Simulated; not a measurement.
Sr3SnO, 5 atoms in the cell. Symmetry: Pm-3m, No. 221, cubic system. The conventional cell has a = 5.120 Å, b = 5.120 Å, c = 5.120 Å, α = 90.00°, β = 90.00°, γ = 90.00°. Sn (site symmetry m-3m) has 12 Sr at 3.62 Å as nearest neighbours. Sr (site symmetry 4/mmm) has 2 O at 2.56 Å as nearest neighbours. O (site symmetry m-3m) has 6 Sr at 2.56 Å as nearest neighbours. 

| Property | Result |
| --- | --- |
| Program | unnamed code |
| Task | relaxation of cell and atoms |
| Functional | rPW86-PBE |
| Dispersion | rVV10 |
| Potentials or basis | built-in PAW |
| Cutoff | 420 eV (not typed: the program's choice for these potentials) |
| k mesh | 5 × 5 × 5 |
| Occupations | fermi-dirac, width 0.05 eV |
| Spin | no spin polarisation |

Potentials or basis: built-in PAW.

Launch:

```bash
$ dft run input.yaml --threads 2 --pin off --max-ram 5120MiB --backend cpu --events-out ev --progress --plain --runs-dir out
```

Hardware: 2 threads of Arm Neoverse V1 (shared host).

Task: How long does it take, and how much memory?

Result: Run time: 9.3 s on 2 threads of Arm Neoverse V1, on a shared host, peak memory 0.46 GiB. Counts: scf iterations 25, plane waves 2721, k points 10, bands 30, ion steps 4.
